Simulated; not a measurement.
# SrSnP: the cost of one run

Program: an electronic-structure code. Level of theory: DFT PBEsol, scalar-relativistic, plane waves, PAW. These are calculated values, not measurements.

## Step 1: The system as given

The structure is tetragonal, space group P4mm (No. 99). Conventional cell: a = 4.381 Å, b = 4.381 Å, c = 35.509 Å, α = 90.00°, β = 90.00°, γ = 90.00°. Around P (site symmetry 4mm) lie 5 Sr at 3.07 to 3.10 Å. Sr (site symmetry 4mm) has 5 P at 3.07 to 3.10 Å as nearest neighbours. Sr (site symmetry 4mm) has 5 P at 3.07 to 3.10 Å and 1 Sn at 3.46 Å as nearest neighbours. P (site symmetry 4mm) has 1 Sn at 2.46 Å and 5 Sr at 3.07 to 3.10 Å as nearest neighbours. Sn (site symmetry 4mm) has 1 P at 2.46 Å as nearest neighbours. Only part of the 12 independent sites is listed.

As a file:

```cif
data_structure
_symmetry_space_group_name_H-M 'P4mm'
_symmetry_Int_Tables_number 99
_cell_length_a 4.3812
_cell_length_b 4.3812
_cell_length_c 35.5085
_cell_angle_alpha 90.000
_cell_angle_beta 90.000
_cell_angle_gamma 90.000
_cell_volume 681.58
loop_
_atom_site_label
_atom_site_type_symbol
_atom_site_symmetry_multiplicity
_atom_site_Wyckoff_symbol
_atom_site_fract_x
_atom_site_fract_y
_atom_site_fract_z
_atom_site_occupancy
P1 P 1 a 0.00000 0.00000 0.28162 1
Sr1 Sr 1 b 0.50000 0.50000 0.28326 1
Sr2 Sr 1 a 0.00000 0.00000 0.36799 1
P2 P 1 b 0.50000 0.50000 0.36962 1
Sn1 Sn 1 b 0.50000 0.50000 0.43879 1
Sn2 Sn 1 a 0.00000 0.00000 0.46542 1
P3 P 1 a 0.00000 0.00000 0.53458 1
Sr3 Sr 1 b 0.50000 0.50000 0.53622 1
Sr4 Sr 1 a 0.00000 0.00000 0.62095 1
P4 P 1 b 0.50000 0.50000 0.62258 1
Sn3 Sn 1 b 0.50000 0.50000 0.69175 1
Sn4 Sn 1 a 0.00000 0.00000 0.71838 1
```

Slab cut from the bulk at the bulk's listed lattice constants, lower half held.

## Step 2: Relaxing the atoms

input.yaml reads:

```yaml
crystal:
  lattice:
    - [4.38118796, 0.0, 0.0]
    - [0.0, 4.38118796, 0.0]
    - [0.0, 0.0, 35.5085096458]
  atoms:
    - { symbol: P, position: [0.0, 0.5, 0.2816226336] }
    - { symbol: Sr, position: [0.5, 0.0, 0.2832614959] }
    - { symbol: Sr, position: [0.0, 0.5, 0.3679853028] }
    - { symbol: P, position: [0.5, 0.0, 0.3696241651] }
    - { symbol: Sn, position: [0.5, 0.0, 0.4387900663] }
    - { symbol: Sn, position: [0.0, 0.5, 0.4654170494] }
    - { symbol: P, position: [0.0, 0.5, 0.5345829506] }
    - { symbol: Sr, position: [0.5, 0.0, 0.5362218129] }
    - { symbol: Sr, position: [0.0, 0.5, 0.6209456198] }
    - { symbol: P, position: [0.5, 0.0, 0.6225844821] }
    - { symbol: Sn, position: [0.5, 0.0, 0.6917503833] }
    - { symbol: Sn, position: [0.0, 0.5, 0.7183773664] }
basis:
  ecutwfc: 420
  fft_grid_basis: typed
kpoints:
  mp_grid: { grid: [6, 6, 1] }
hamiltonian:
  xc: pbesol
scf:
  occupations: { method: gaussian, width: 0.05 }
output:
  forces: true
  eigenvalues: true
efield:
  axis: 3
  dipole_correction: true
  ramp_width: 0.04
relax:
  adjacent_minimum: "off"
  f_tol: 0.04
  max_steps: 40
  constraints: [{ sites: [0, 1, 2, 3, 4, 5] }]
```

On the command line:

```console
$ dft run input.yaml --threads 2 --pin off --max-ram 4423MiB --backend cpu --events-out ev --progress --plain --runs-dir out
```

What time and memory should one allow on 2 threads of Arm Neoverse N1, shared host?

About 2.9 min, with a peak of 1.1 GiB.
